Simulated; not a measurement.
Computed properties of YbP

```
Yb P
1.0
     0.00000    2.90012    2.90012
     2.90012    0.00000    2.90012
     2.90012    2.90012    0.00000
Yb P
1 1
Cartesian
  2.9001 2.9001 2.9001
  0.0000 0.0000 0.0000
```

Atoms are numbered in the order listed.

The conventional cell has a = 5.800 Å, b = 5.800 Å, c = 5.800 Å, α = 90.00°, β = 90.00°, γ = 90.00°. Yb (atom 1) has 6 P at 2.90 Å as nearest neighbours. P (atom 2) has 6 Yb at 2.90 Å as nearest neighbours.

The cell is the one relaxed in the Materials Project (mp-2390), not relaxed further here; entries there can be hypothetical.

Semilocal functionals without a Hubbard term describe localised f shells poorly; where the shell is localised, the real material differs.

No spin–orbit coupling, which matters for the heavy atoms here.

All numbers are computed: DFT, PBEsol, all-electron LAPW, scalar-relativistic; DFT, PBEsol, PAW with the program's default frozen-core files, scalar-relativistic.

For LAPW: a Γ-centred 12×12×12 k mesh, Fermi–Dirac smearing of 0.03 eV, basis error target 0.5 meV/atom, no spin polarisation. PAW takes a cutoff of 420 eV at this cell (files made with PBE, cores remade for this functional). The runs share mesh, smearing and spin set-up. Values come from LAPW unless marked.

* Bader charges (from the PAW run): Yb1 +1.51, P2 -1.51 e
* Pressure at this cell: -8.17 GPa
* Density of states at the Fermi level (0.2 eV bin): 3.75 states/eV per cell
* Volume per atom: 24.39 Å³

(1) Band gap: what does the calculation give?

(2) Löwdin charges (with 0.04 e of the cell spilling out of the atomic basis, so their sizes and signs hang on that basis): what does the calculation give?

## Answers

(1) none: with an odd electron count and no spin polarisation the bands can't all be full, a metal in this set-up (spin order or a larger cell could open a gap).

(2) Yb1 0.16, P2 -0.11 e.

Cost: of two timed runs behind this (inputs of 2 atoms), the shorter took 13 s of wall time and the longer 41 s, on one thread (processor not recorded). The program was a development build.
